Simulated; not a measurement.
# Cu2SnS3, relaxed, part 2 of 2

Aim: in Cu2SnS3, a database structure at a slightly changed volume, relax cell and atoms, then read levels, charges and fields where it ends.

DFT, r2SCAN, no spin polarisation, plane waves, PAW. Relaxing cell and atoms. The steps go on from the part before.

## Step 3: More of the same log

The log, continued:

```text
SCF iter   7: F=-44042.184847 eV  HF=-44042.184847 eV  |F-HF|=6.46e-7  |Δ(HF+E_count)|=   2.35e-6  Δρ=2.56e-5  dr2=1.83e-6  dr2_τ=2.47e-8  ethr=1.69e-8  ⟨swp⟩=2.1  Hψ=2932  notcnv=0
SCF iter   8: F=-44042.184848 eV  HF=-44042.184848 eV  |F-HF|=1.59e-7  |Δ(HF+E_count)|=   1.15e-6  Δρ=1.19e-5  dr2=2.40e-7  dr2_τ=3.13e-9  ethr=5.32e-10  ⟨swp⟩=10.6  Hψ=15879  notcnv=0
SCF 5 converged in 8 iterations: F = -44042.184848 eV  dr2 = 2.40e-7
relax step   5: F+E_penalty+E_count = -44042.18484772 eV  Δ(F+E_penalty+E_count) = -4.545e-3 eV  max|allowed force component| = 4.577e-2 eV/Å  Δτ_max = 0.0282 Å  P = +0.073 GPa  Ω = 239.572 Å³  energy of the carried Pulay correction = -3.022e-4 eV  (8 SCF iters, dr2 threshold 7.44e-7 eV, accepted)
Crystal: 12 atoms, lattice volume = 239.768 Å³
iter 1 solved again at ethr=9.62e-7 eV; its pass at ethr=3.10e-3 eV (dr2=1.35e-3 eV) is discarded
SCF iter   1: F=-44042.184041 eV  HF=-44042.175345 eV  |F-HF|=8.70e-3  |Δ(HF+E_count)|=         —  Δρ=8.65e-4  dr2=1.26e-3  dr2_τ=1.33e-2  ethr=9.62e-7  ⟨swp⟩=3.6  Hψ=9238  notcnv=0
preconditioner: auto → Resta (q_TF=auto, 2.494 Å⁻¹)  ε∞=5.2  [insulator: Δε(μ)=0.095 eV  Ē_g=12.176 eV  σ=0.040 eV  W_gap=0.90  n_scr=62 (ndim 8)  ℏωp=24.9 eV  f_vac=0.039  D(μ)=0.34/eV (n_scr^D=0)  ε∞_Penn≈5.2]
SCF iter   2: F=-44042.185292 eV  HF=-44042.185557 eV  |F-HF|=2.65e-4  |Δ(HF+E_count)|=   1.02e-2  Δρ=5.30e-4  dr2=3.98e-4  dr2_τ=1.15e-5  ethr=8.97e-7  ⟨swp⟩=2.0  Hψ=4107  notcnv=0
SCF iter   3: F=-44042.185367 eV  HF=-44042.185559 eV  |F-HF|=1.92e-4  |Δ(HF+E_count)|=   2.12e-6  Δρ=4.11e-4  dr2=2.67e-4  dr2_τ=2.31e-6  ethr=2.84e-7  ⟨swp⟩=2.0  Hψ=3764  notcnv=0
SCF iter   4: F=-44042.185540 eV  HF=-44042.185535 eV  |F-HF|=5.06e-6  |Δ(HF+E_count)|=   2.42e-5  Δρ=1.67e-4  dr2=4.44e-5  dr2_τ=1.30e-6  ethr=1.91e-7  ⟨swp⟩=2.0  Hψ=2603  notcnv=0
SCF iter   5: F=-44042.185558 eV  HF=-44042.185574 eV  |F-HF|=1.55e-5  |Δ(HF+E_count)|=   3.89e-5  Δρ=1.26e-4  dr2=2.58e-5  dr2_τ=2.94e-7  ethr=3.17e-8  ⟨swp⟩=2.0  Hψ=2503  notcnv=0
SCF iter   6: F=-44042.185573 eV  HF=-44042.185574 eV  |F-HF|=2.37e-7  |Δ(HF+E_count)|=   3.10e-7  Δρ=3.36e-5  dr2=2.75e-6  dr2_τ=4.00e-8  ethr=1.84e-8  ⟨swp⟩=2.0  Hψ=2618  notcnv=0
SCF iter   7: F=-44042.185574 eV  HF=-44042.185574 eV  |F-HF|=1.13e-7  |Δ(HF+E_count)|=   6.41e-7  Δρ=1.02e-5  dr2=3.16e-7  dr2_τ=4.24e-9  ethr=1.97e-9  ⟨swp⟩=2.8  Hψ=3490  notcnv=0
SCF iter   8: F=-44042.185574 eV  HF=-44042.185575 eV  |F-HF|=2.46e-8  |Δ(HF+E_count)|=   1.82e-7  Δρ=4.89e-6  dr2=4.39e-8  dr2_τ=4.84e-10  ethr=9.35e-11  ⟨swp⟩=9.0  Hψ=12791  notcnv=0
SCF 6 converged in 8 iterations: F = -44042.185574 eV  dr2 = 4.39e-8
relax step   6: F+E_penalty+E_count = -44042.18557449 eV  Δ(F+E_penalty+E_count) = -7.268e-4 eV  max|allowed force component| = 7.876e-3 eV/Å  Δτ_max = 0.0122 Å  P = +0.008 GPa  Ω = 239.768 Å³  energy of the carried Pulay correction = -3.519e-4 eV  (8 SCF iters, dr2 threshold 1.31e-7 eV, accepted)
Initial wavefunctions: pseudopotential atomic-orbital guess (no wavefunctions were taken with the density)
iter 1 solved again at ethr=9.55e-8 eV; its pass at ethr=3.10e-3 eV (dr2=1.34e-4 eV) is discarded
SCF iter   1: F=-44042.185930 eV  HF=-44042.185876 eV  |F-HF|=5.37e-5  |Δ(HF+E_count)|=         —  Δρ=5.89e-5  dr2=2.57e-7  dr2_τ=1.11e-7  ethr=9.55e-8  ⟨swp⟩=3.7  Hψ=14290  notcnv=0
preconditioner: auto → Resta (q_TF=auto, 2.494 Å⁻¹)  ε∞=5.2  [insulator: Δε(μ)=0.092 eV  Ē_g=12.175 eV  σ=0.040 eV  W_gap=0.89  n_scr=62 (ndim 8)  ℏωp=24.9 eV  f_vac=0.039  D(μ)=0.35/eV (n_scr^D=0)  ε∞_Penn≈5.2]
SCF iter   2: F=-44042.185943 eV  HF=-44042.185934 eV  |F-HF|=9.55e-6  |Δ(HF+E_count)|=   5.75e-5  Δρ=3.07e-5  dr2=1.61e-7  dr2_τ=6.16e-7  ethr=1.83e-10  ⟨swp⟩=2.1  Hψ=3104  notcnv=0
SCF iter   3: F=-44042.185943 eV  HF=-44042.185943 eV  |F-HF|=3.08e-7  |Δ(HF+E_count)|=   9.48e-6  Δρ=1.75e-5  dr2=4.55e-7  dr2_τ=1.90e-8  ethr=1.15e-10  ⟨swp⟩=2.0  Hψ=3697  notcnv=0  recentre
SCF iter   4: F=-44042.185943 eV  HF=-44042.185943 eV  |F-HF|=6.40e-10  |Δ(HF+E_count)|=   1.98e-7  Δρ=1.21e-6  dr2=2.77e-9  dr2_τ=2.02e-10  ethr=1.15e-10  ⟨swp⟩=2.0  Hψ=3696  notcnv=0
SCF iter   5: F=-44042.185943 eV  HF=-44042.185943 eV  |F-HF|=9.46e-11  |Δ(HF+E_count)|=   1.43e-9  Δρ=1.20e-6  dr2=2.36e-9  dr2_τ=1.33e-10  ethr=1.98e-12  ⟨swp⟩=2.0  Hψ=3649  notcnv=0
SCF iter   6: F=-44042.185943 eV  HF=-44042.185943 eV  |F-HF|=9.90e-10  |Δ(HF+E_count)|=  4.15e-10  Δρ=1.14e-6  dr2=1.85e-9  dr2_τ=1.71e-10  ethr=1.68e-12  ⟨swp⟩=2.0  Hψ=3648  notcnv=0
SCF iter   7: F=-44042.185943 eV  HF=-44042.185943 eV  |F-HF|=4.66e-10  |Δ(HF+E_count)|=   1.98e-9  Δρ=3.65e-7  dr2=1.79e-10  dr2_τ=3.84e-11  ethr=1.32e-12  ⟨swp⟩=2.0  Hψ=2440  notcnv=0
SCF iter   8: F=-44042.185943 eV  HF=-44042.185943 eV  |F-HF|=2.18e-11  |Δ(HF+E_count)|=  5.97e-10  Δρ=6.05e-8  dr2=1.18e-11  dr2_τ=2.64e-13  ethr=1.00e-12  ⟨swp⟩=6.0  Hψ=9037  notcnv=0
SCF 7 converged in 8 iterations: F = -44042.185943 eV  dr2 = 1.18e-11
relax step   7: F+E_penalty+E_count = -44042.18594319 eV  Δ(F+E_penalty+E_count) = -3.687e-4 eV  max|allowed force component| = 7.884e-3 eV/Å  Δτ_max = 0.0000 Å  P = +0.010 GPa  Ω = 239.768 Å³  stress off target by 4.00e-2 GPa  SCF on the basis re-selected at this cell (its energy is not comparable with the rows above)  (8 SCF iters)
basis re-selected at this cell: Δ(F+E_penalty+E_count) = -3.687e-4 eV, ΔP = +0.001 GPa vs the last step (what re-selecting the basis moved, of the pressure what is left beyond the Pulay correction that the steps carried, after the strain that the cell walked since its last selection, with what the two solves' SCF thresholds leave and, on support functions, any second-order correction that the steps lacked; it is no measure of the basis error at this ecutwfc). This SCF's stress stands 4.00e-2 GPa from its target on what of the cell is left free (relax.cell.stress_tol is 5.00e-2 GPa) and its largest allowed force component is 7.88e-3 eV/Å (relax.f_tol is 1.00e-2 eV/Å): within both
SCF converged after 8 iterations
Free energy (F): -44042.185943 eV
Harris-Foulkes:  -44042.185943 eV  (|F-HF|=2.18e-11)
Internal energy: -44042.185666 eV  (E = F + TS)
E sigma→0 (E₀):  -44042.185804 eV
Entropy (-TS):   -0.000277 eV (-0.023 meV/atom)
Fermi energy:    8.713076 eV
--- Per-component energies (eV) ---
  E_band       = -2325.057481
  E_kinetic    = 2212.036802
  E_local      = -25703.687538  (includes V_loc(G=0)·N_el)
  E_nonlocal   = 1719.776263
  E_hartree    = 11709.628637
  E_xc         = -1627.749706
  E_vxc        = -1263.852618  (∫ρ·V_xc dr)
  E_paw        = -18721.950824  (= ΣΔE_a)
  E_vpaw       = -2782.815759  (= ΣTr[D̂ρ^β])
  E_aug_tail   = 0.000599  (compensation charges beyond the density's cutoff)
  E_vtau       = 74.227710  (kinetic-family band-sum trace: ∫τ·v_τ [+ j·A + Jᵃ·Aᵃ] dr)
  E_ewald      = -13629.847507
  E_core_change = -0.392393  (= ΣΔE_core)
  E_smearing   = -0.000277  (= −TS)
  E_closure    = 0.000000  (closes the sum)
  Σ components = -44042.185943   (vs F -44042.185943, Δ=0.00e0)
--- Forces (eV/Å), atoms counted from 1 ---
  atom   1  Cu    -0.00003160     0.00235984    -0.00244646
  atom   2  Cu    -0.00003160    -0.00235984    -0.00244646
  atom   3  Cu     0.00202881    -0.00124253     0.00065024
  atom   4  Cu     0.00202881     0.00124253     0.00065024
  atom   5  S      0.00029718    -0.00199001    -0.00249957
  atom   6  S      0.00029718     0.00199001    -0.00249957
  atom   7  S      0.00184444     0.00126455    -0.00058903
  atom   8  S      0.00184444    -0.00126455    -0.00058903
  atom   9  S     -0.00160006     0.00557679    -0.00245556
  atom  10  S     -0.00160006    -0.00557679    -0.00245556
  atom  11  Sn    -0.00253603     0.00788436     0.00734162
  atom  12  Sn    -0.00253603    -0.00788436     0.00734162
  max |Σ_I F_I| component: 5.47e-6 eV/Å
--- Stress (GPa, compression-positive) ---
       -0.012555       0.000000       0.001843
        0.000000       0.001973      -0.000000
        0.001843      -0.000000       0.039928
  P = ⅓ Tr σ = 0.0098 GPa (0.098 kbar)
--- Band table (eV; the first three rows and the last of 24) ---
  k-point 0: bands = ["-107.0576", "-107.0576", "-107.0570", "-107.0570", "-62.9574", "-62.9573", "-62.9355", "-62.9355", "-62.8981", "-62.8978", "-62.8940", "-62.8938", "-62.8844", "-62.8844", "-62.8693", "-62.8692", "-14.7228", "-14.7036", "-14.6942", "-14.6818", "-14.6765", "-14.6751", "-14.6056", "-14.6029", "-14.6014", "-14.5958", "-6.9557", "-5.7530", "-5.5338", "-5.4292", "-5.1795", "-5.1568", "-0.1229", "0.5443", "2.2010", "2.6578", "2.7603", "2.7643", "3.1636", "3.3327", "3.4401", "4.0793", "4.3002", "4.3684", "4.4572", "4.4625", "4.4892", "4.5187", "4.6351", "4.6619", "6.3653", "6.3736", "6.4226", "6.4509", "6.4512", "6.5247", "6.5310", "6.5530", "6.5910", "6.6531", "6.7926", "6.8101", "6.9655", "7.2826", "7.4308", "7.7229", "7.8526", "8.5767", "8.6111", "8.6493", "8.7534", "9.4259", "11.1446", "11.5686", "12.0180", "12.3061", "12.8658", "13.0373", "13.1971", "13.8673", "14.0374", "14.2360", "14.3375", "14.5395"]
  k-point 1: bands = ["-107.0576", "-107.0576", "-107.0570", "-107.0570", "-62.9574", "-62.9573", "-62.9355", "-62.9355", "-62.8981", "-62.8979", "-62.8939", "-62.8938", "-62.8844", "-62.8844", "-62.8693", "-62.8692", "-14.7214", "-14.7080", "-14.6910", "-14.6825", "-14.6757", "-14.6752", "-14.6062", "-14.6042", "-14.5996", "-14.5958", "-6.8167", "-5.9905", "-5.5000", "-5.4394", "-5.1760", "-5.1600", "0.0646", "0.5142", "2.4272", "2.5043", "2.8181", "3.0607", "3.1284", "3.2358", "3.3747", "3.9872", "4.1696", "4.2621", "4.4343", "4.4508", "4.4901", "4.4957", "4.6127", "4.6697", "6.3700", "6.3947", "6.4148", "6.4384", "6.4556", "6.5042", "6.5532", "6.5711", "6.6245", "6.7119", "6.7213", "6.8262", "7.0131", "7.3717", "7.3726", "7.8384", "7.8866", "7.9320", "8.4629", "8.5135", "9.2868", "9.4840", "11.3054", "11.3777", "11.8909", "12.3251", "13.0752", "13.1070", "13.6138", "13.9519", "14.0433", "14.2375", "14.4722", "14.7069"]
  k-point 2: bands = ["-107.0576", "-107.0576", "-107.0570", "-107.0570", "-62.9574", "-62.9574", "-62.9355", "-62.9355", "-62.8980", "-62.8980", "-62.8939", "-62.8939", "-62.8844", "-62.8844", "-62.8692", "-62.8692", "-14.7160", "-14.7160", "-14.6854", "-14.6854", "-14.6754", "-14.6754", "-14.6060", "-14.6060", "-14.5970", "-14.5970", "-6.4434", "-6.4434", "-5.4654", "-5.4654", "-5.1678", "-5.1678", "0.3592", "0.3592", "2.6919", "2.6919", "2.9903", "2.9903", "3.1221", "3.1221", "3.4255", "3.4255", "4.1978", "4.1978", "4.4224", "4.4224", "4.5170", "4.5170", "4.6178", "4.6178", "6.3887", "6.3887", "6.4223", "6.4223", "6.5079", "6.5079", "6.5481", "6.5481", "6.6841", "6.6841", "6.7750", "6.7750", "7.2658", "7.2658", "7.3909", "7.3909", "8.1205", "8.1205", "8.2397", "8.2397", "9.4986", "9.4986", "11.1999", "11.1999", "12.4277", "12.4277", "13.0464", "13.0464", "13.9496", "13.9496", "14.2284", "14.2284", "14.5816", "14.5816"]
  k-point 23: bands = ["-107.0576", "-107.0576", "-107.0570", "-107.0570", "-62.9574", "-62.9574", "-62.9355", "-62.9355", "-62.8980", "-62.8980", "-62.8939", "-62.8939", "-62.8844", "-62.8844", "-62.8692", "-62.8692", "-14.7156", "-14.7156", "-14.6853", "-14.6853", "-14.6756", "-14.6756", "-14.6056", "-14.6056", "-14.5974", "-14.5974", "-6.1730", "-6.1730", "-5.6852", "-5.6852", "-5.3308", "-5.3308", "0.3830", "0.3830", "2.5395", "2.5395", "3.1863", "3.1863", "3.5515", "3.5515", "3.9181", "3.9181", "4.0996", "4.0996", "4.3041", "4.3041", "4.4332", "4.4332", "4.5354", "4.5354", "6.3390", "6.3390", "6.3805", "6.3805", "6.4752", "6.4752", "6.5382", "6.5382", "6.8315", "6.8315", "7.0357", "7.0357", "7.2346", "7.2346", "7.3502", "7.3502", "7.4845", "7.4845", "7.7942", "7.7942", "9.9616", "9.9616", "11.2345", "11.2345", "11.8354", "11.8354", "12.8099", "12.8099", "13.6773", "13.6773", "14.0661", "14.0661", "14.2960", "14.2960"]
--- Relaxed structure (6 steps of the walk, 6 accepted, 1 SCFs on fresh bases) ---
  F+E_penalty+E_count = -44042.18594319 eV   max|allowed force component| = 7.884e-3 eV/Å   (the final SCF, on the basis selected at the relaxed cell)
  cell:  # Å, volume = 239.7679 Å³
    - [3.321729418266539, 5.751853563811067, -0.008828440747795296]
    - [3.321729418266539, -5.751853563811067, -0.008828440747795296]
    - [2.2262721012526705, 0.0, -6.28055892334772]
  atoms:
    - { symbol: Cu, position: [0.24024105712986485, 0.735626316477733, 0.5127542800276829] }
    - { symbol: Cu, position: [0.7356263164777328, 0.24024105712986465, 0.01275428002768282] }
    - { symbol: Cu, position: [0.3966371013434545, 0.5600453451205629, 0.012121090450890779] }
    - { symbol: Cu, position: [0.5600453451205629, 0.3966371013434544, 0.5121210904508908] }
    - { symbol: S, position: [0.7586473627191571, 0.9396719445799663, 0.8957959476582893] }
    - { symbol: S, position: [0.9396719445799663, 0.7586473627191571, 0.39579594765828924] }
    - { symbol: S, position: [0.593318917952934, 0.11458952202582362, 0.3772680079234905] }
    - { symbol: S, position: [0.11458952202582345, 0.5933189179529339, 0.8772680079234904] }
    - { symbol: S, position: [0.4687030886774465, 0.299777601452904, 0.87704046015228] }
    - { symbol: S, position: [0.29977760145290366, 0.46870308867744614, 0.3770404601522803] }
    - { symbol: Sn, position: [0.09186743632932956, 0.906274306190824, -0.0039797862126339225] }
    - { symbol: Sn, position: [0.9062743061908242, 0.09186743632932975, 0.4960202137873659] }
--- Löwdin populations: 12 sites ---
  site symbol       q [e]
     0     Cu     18.3698
     1     Cu     18.3698
     2     Cu     18.3704
     3     Cu     18.3704
     4      S      6.4381
     5      S      6.4381
     6      S      6.5775
     7      S      6.5775
     8      S      6.5748
     9      S      6.5748
    10     Sn     13.1945
    11     Sn     13.1945
  spilling = 0.006785 (of n_electrons = 140.000000)
```

Wall time 16 min (2 threads of Arm Neoverse N1, shared host); peak memory 1.2 GiB.

The steps of the relaxation:

```
step  energy from step 1 (eV/cell)  largest force component (eV/Å)  pressure (GPa)  volume (Å³)
   1                        0.0000                          1.1594            2.10       238.39
   2                       -0.3255                          0.5717           -0.14       242.20
   3                       -0.4295                          0.1844            0.09       239.77
   4                       -0.4494                          0.1091           -0.01       239.88
   5                       -0.4540                          0.0458            0.07       239.57
   6                       -0.4547                          0.0079            0.01       239.77
   7                       -0.4550                          0.0079            0.01       239.77
```

Step 1 is the start. Step 7 repeats the geometry before on a plane-wave basis chosen anew for that cell, so the energy can jump there without any move; the table keeps such jumps.

| input's cell | before | after | change |
| --- | --- | --- | --- |
| a (Å) | 6.632 | 6.642 | +0.1 % |
| b (Å) | 6.632 | 6.642 | +0.1 % |
| c (Å) | 6.638 | 6.663 | +0.4 % |
| α (°) | 80.45 | 80.31 | -0.14° |
| β (°) | 80.45 | 80.31 | -0.14° |
| γ (°) | 120.06 | 119.99 | -0.07° |
| volume (Å³/atom) | 19.87 | 19.98 | +0.6 % |

The largest move, 0.16 Å, apart from the change of the cell, is shared by several atoms, S6 among them.

## Step 4: States by energy

States per cell by energy window, from dos.tsv and pdos.tsv (tetrahedra; eV from the Fermi level):

```
from    to  total   Cu d   S p  Sn p
-4.5  -4.0  13.65   4.46  8.68  0.25
-4.0  -3.5   0.02   0.01  0.01  0.00
-3.5  -3.0   0.00   0.00  0.00  0.00
-3.0  -2.5   0.04   0.04  0.00  0.00
-2.5  -2.0  17.55  16.57  0.37  0.19
-2.0  -1.5   8.43   6.82  0.99  0.12
-1.5  -1.0   7.60   5.26  1.73  0.15
-1.0  -0.5   4.18   2.39  1.46  0.09
-0.5   0.0   2.23   1.14  0.95  0.04
 0.0   0.5   0.03   0.01  0.02  0.00
 0.5   1.0   1.71   0.14  0.84  0.06
 1.0   1.5   2.26   0.17  1.16  0.06
 1.5   2.0   0.11   0.01  0.02  0.06
 2.0   2.5   1.54   0.06  0.26  0.79
```

On the mesh the valence top lies at -0.05 eV and the conduction bottom at 0.04 eV on this scale.

## Step 5: How the electrons are shared

By element, from the tables in the log (a charge is positive for electrons lost): Löwdin charges also hold the electrons that the projection spills.

```
element  atoms  Löwdin charge (e)
     Cu      4              +0.63
      S      6     -0.58 to -0.44
     Sn      2              +0.81
```

Löwdin charges rest on a small set of atomic orbitals that misses 0.7 % of the electrons, so they need not add up to the cell's charge and can differ from Bader's even in sign.

## Step 6: Maps of the fields

Maps in the plane spanned by a and b at height 0.513 along c (axes of the input's cell), one cell: a runs left to right (20 points from zero), b bottom to top (20 points), 120° apart. Inside the augmentation spheres the fields are the smooth ones.

Valence density. Ten steps from '0' (0.03 e/Å³) to '9' (66.10 e/Å³), finer at the low end (step k begins (100^(k/10) - 1)/99 of the way up):
```
00000000011000012210
00000001000000000000
00001232100000000011
10014763100000000111
10137973000000000111
10158841000000001111
00145410000000001111
00121100000000001100
00000000000011100000
00000111001243100000
00001111013785100000
00011111026984100000
00011110137851000000
00010000134410000000
11000000011100000001
21000000000000000123
31000000000111001355
31000000001111012566
20000000011111013664
00000000011100013442
```

ELF. Ten even steps from '0' (0.00) to '9' (0.92):
```
33211112578764233222
65421111245532222246
87411221122211123678
87212552111000136888
96127962110000258888
83138831110001478889
61134211210011479998
21121124431111268886
11112577631111135652
11247888721222112210
02578898512573111000
13688897215982111000
24678884126832110001
34677752123211221122
33466521111124532223
22343211112577653322
13221001247888743200
13210001478888632000
32200003689887521000
22100013789876331012
```

Atoms within 0.2 Å of the plane, in fractions of a and b: Cu at (0.24, 0.74), Cu at (0.56, 0.40), Sn at (0.91, 0.09).

Scans along the contacts give these minima of the density:

```
contact  length (Å)  minimum at (fraction)  density (e/Å³)   ELF
 Cu3–S9       2.288                   0.45           0.511  0.22
S7–Sn12       2.408                   0.53           0.583  0.49
```

```
fraction  Cu3–S9  S7–Sn12
     0.2    11.1     1.03
     0.3    2.19     1.07
     0.4   0.609    0.765
     0.5   0.544     0.59
     0.6   0.815    0.709
     0.7    1.18     1.81
     0.8    1.13     5.69
```

(Smooth valence density in e/Å³ at fractions of each contact.)

## Step 7: Outcome

This closing draws on all 2 parts.

| quantity | value |
| --- | --- |
| moves | 5 |
| energy gained | 37.9 meV/atom |
| largest move | 0.16 Å (S) |
| space group (0.01 Å), before / after | Cc / Cc |
| cell | a = 6.642 Å, b = 6.642 Å, c = 6.663 Å, α = 80.31°, β = 80.31°, γ = 119.99° |
| volume | 19.98 Å³/atom (+0.6 %) |
| pressure at the end | 0.01 GPa |
| formation energy (elements from separate runs) | -0.42 eV/atom |
| gap (mesh) | 0.09 eV, indirect |
| least direct gap | 0.10 eV |

What this shows: The volume grew by 0.6 %, and the largest move of an atom is 0.16 Å apart from the change of the cell; the energy fell by 37.9 meV per atom. It is gapped: 0.09 eV, with the least direct gap at 0.10 eV; within 0.7 eV of the edges the states project mainly on Cu d (52 %) and S p (41 %) below and S p (48 %) and Sn s (26 %) above. A semilocal functional usually gives too small a gap. Set against separate runs on the elements (Cu fcc, alpha-S8 (Fddd), alpha-Sn (diamond)), it forms at -0.42 eV per atom, which says nothing yet of rival compounds.

Limits of this run: a band edge lies within two smearing widths of the Fermi level; the gap is not wide against the smearing.
